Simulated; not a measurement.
Computed with DFT PBEsol, scalar-relativistic, plane waves, PAW.

Settings: cutoff 420 eV, Γ-centred mesh 8×8×8 on the computed 4-atom cell, Gaussian smearing of 0.10 eV; no spin polarisation.

```xyz
4
Lattice="5.1238 0.0000 0.0000 0.0000 5.1238 0.0000 0.0000 0.0000 5.1238" Properties=species:S:1:pos:R:3 pbc="T T T"
Ba    0.0000    0.0000    0.0000
Pb    0.1732    2.5057    2.4297
Pb    2.5619    0.0000    2.5619
Pb    2.5619    2.5619    0.0000
```

(1) Is this geometry at equilibrium? Which atom feels the largest force?

(2) Give all forces and the stress.

Spin–orbit coupling is left out, which can shift energies with elements as heavy as these.

Results:

(1) It isn't. Atom 2 (Pb) feels (0.14, 0.12, 0.27) eV/Å, 0.327 eV/Å in size.

(2)
| atom | Fx | Fy | Fz |
| --- | --- | --- | --- |
| Ba1 | -0.073 | -0.127 | -0.288 |
| Pb2 | 0.136 | 0.120 | 0.272 |
| Pb3 | -0.038 | 0.010 | -0.006 |
| Pb4 | -0.025 | -0.002 | 0.022 |
Stress (GPa, compression positive):
```
-1.69 -0.04 -0.10
-0.04 -1.84  0.09
-0.10  0.09 -1.86
```

The PBEsol single point behind this (4 atoms in its input) took 54 s of wall time on one thread (processor not recorded). The command was `dft run input.yaml --threads 1 --pin off --max-ram 1331MiB --backend cpu --events-out ev --progress --plain --runs-dir out`. The program was a development build.
